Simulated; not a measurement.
**Two inputs for Li2ScPCO7**

Cell: a computed structure from the Materials Project (it need not be an observed phase).

Space group P2_1/m (No. 11); a = 5.0228, b = 6.5775, c = 8.6039 Å, β = 90.95°.

| site | Wyckoff | site symmetry | x | y | z |
| --- | --- | --- | --- | --- | --- |
| Li | 4f | 1 | 0.2248 | 0.9977 | 0.7811 |
| Sc | 2e | m | 0.7750 | 0.2500 | 0.6497 |
| P | 2e | m | 0.7136 | 0.7500 | 0.5799 |
| C | 2e | m | 0.7369 | 0.2500 | 0.9478 |
| O11 | 2e | m | 0.2936 | 0.7500 | 0.9056 |
| O12 | 2e | m | 0.9701 | 0.2500 | 0.8821 |
| O13 | 2e | m | 0.5318 | 0.2500 | 0.8490 |
| O14 | 4f | 1 | 0.8181 | 0.9397 | 0.6656 |
| O16 | 2e | m | 0.1910 | 0.2500 | 0.5931 |
| O17 | 2e | m | 0.4031 | 0.7500 | 0.5728 |

One atom of each set is listed.

Reference run. The numbers come from a DFT calculation (PBE, plane waves and PAW, scalar-relativistic, 420 eV cutoff, Γ-centred 4×3×3 k-points, Fermi–Dirac smearing 0.02 eV).

Problem. The input is changed as follows: `hamiltonian.xc`: pbe → rpbe. What happens to V_zz (10²¹ V/m²) and η?

Solution. 

```tsv
site	V_zz reference	η reference	V_zz changed	η changed
Li	-0.14	0.74	-0.14	0.74
Sc	3.96	0.51	3.93	0.50
P	0.97	0.88	0.97	0.87
C	2.72	0.25	2.72	0.25
O11	-13.26	0.75	-13.36	0.76
O12	11.19	0.77	11.29	0.76
O13	11.24	0.63	11.33	0.61
O14	8.82	0.19	8.93	0.19
O16	8.56	0.33	8.66	0.33
O17	8.30	0.07	8.38	0.09
```

The largest change of V_zz is on O14, from 8.82 to 8.93. In per cent, |V_zz| changes by -1 on Sc, 0 on P, 0 on C, +1 on O (all sites that start above 0.5). Its pressure is 3 GPa, against 0 GPa in the reference run. SCF iterations: 8 and 9.

On the reference run: The largest force is 0.5 eV/Å, so the atoms aren't at the calculated equilibrium and relaxing them would move these values. With these PAW files V_zz is typically within 2 to 3 % of all-electron values, but misses above 10 % occur on Li.

Cost: of two timed runs behind this (inputs of 24 atoms), the shorter took 41 s of wall time and the longer 45 s, on one thread of Intel Xeon Platinum 8488C (Sapphire Rapids). Launch command: `dft run input.yaml --threads 1 --pin off --max-ram 2560MiB --backend cpu --events-out ev --progress --plain --runs-dir out`. The hosts were shared, so the times are rough. The program was a development build.
